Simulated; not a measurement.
Set up this calculation, as the native input.

```yaml
Task: band structure
Functional: PBE0
Potentials_or_basis: built-in PAW
Cutoff: "420 eV (not typed: the program's choice for these potentials)"
k_mesh: 4 × 4 × 4
Occupations: fermi-dirac, width 0.05 eV
Spin: no spin polarisation
Path: "[[\"G\", \"X\", \"W\", \"K\", \"G\", \"L\", \"U\", \"W\", \"L\", \"K\"], [\"U\", \"X\"]]"
Points_for_each_segment_of_the_path: 4
```

Na2Te:

```xyz
3
Lattice="0.0000 3.6570 3.6570 3.6570 0.0000 3.6570 3.6570 3.6570 0.0000" Properties=species:S:1:pos:R:3 pbc="T T T"
Te    0.0000    0.0000    0.0000
Na    5.4855    5.4855    5.4855
Na    1.8285    1.8285    1.8285
```

One way to write it, as run:

input

```
crystal:
  lattice:
    - [0.0, 3.657, 3.657]
    - [3.657, 0.0, 3.657]
    - [3.657, 3.657, 0.0]
  atoms:
    - { symbol: Te, position: [0.0, 0.0, 0.0] }
    - { symbol: Na, position: [0.75, 0.75, 0.75] }
    - { symbol: Na, position: [0.25, 0.25, 0.25] }
hamiltonian:
  xc: pbe0
  pseudopotentials: { kind: paw }
kpoints:
  mp_grid: { grid: [4, 4, 4] }
  band_path:
    path:
      - [[0.0, 0.0, 0.0], [0.5, 0.0, 0.5], [0.5, 0.25, 0.75], [0.375, 0.375, 0.75], [0.0, 0.0, 0.0], [0.5, 0.5, 0.5], [0.625, 0.25, 0.625], [0.5, 0.25, 0.75], [0.5, 0.5, 0.5], [0.375, 0.375, 0.75]]
      - [[0.625, 0.25, 0.625], [0.5, 0.0, 0.5]]
    npoints: 4
scf:
  occupations: { method: fermi_dirac, width: 0.05 }
  n_extra_bands: 7
output:
  forces: true
  stress: true
  eigenvalues: true
  fatbands: false
  write_density: true
  write_potential: true
  elf: true
  volumetric_format: npy
```

Results of the run:

* Pressure: -0.2 GPa
* Band gap on the k mesh: 3.48 eV, direct
* Band gap along the path: 3.48 eV, direct

Caveat: spin-orbit coupling is left out, which moves the levels of the heavy elements; the PAW data sets come from PBE, with cores solved anew for the run's functional, which leaves a small shift of forces and pressure; the thresholds are loose for stress.

Wall time 29 s on 1 × NVIDIA H100 80GB HBM3 with 2 threads of AMD EPYC 7R13 Processor (Zen 3) (shared host), peak memory 1.9 GiB.
